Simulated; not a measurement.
Input and command of a calculation (plane waves; scalar-relativistic PAW potentials unless the input names others):

```yaml
crystal:
  lattice:
    - [-1.5366934, 1.5366934, 1.6079833]
    - [1.5366934, -1.5366934, 1.6079833]
    - [1.5366934, 1.5366934, -1.6079833]
  atoms:
    - { symbol: Pt, position: [0.0, 0.0, 0.0] }
basis:
  ecutwfc: 520.0
  ecutrho_ratio: 0
kpoints:
  mp_grid: { grid: [22, 22, 22] }
hamiltonian:
  xc: lda
scf:
  occupations: { method: gaussian, width: 0.15 }
  max_iter: 50
output:
  forces: true
  eigenvalues: true
  stress: true
```

```bash
dft run input.yaml --threads 1 --pin off --max-ram 2560MiB --backend cpu --events-out ev --progress --plain --runs-dir out
```

Q: What will the program do with this input?

A: The program refuses it, because of a density cutoff too low for products of the waves, which reach up to 4 times the waves' cutoff (basis.ecutrho_ratio: not typed → 0). Without that key it is accepted.

Abridged log:
```
Error: invalid value for `basis.ecutrho_ratio`: must be in [1, 1024]; got 0
```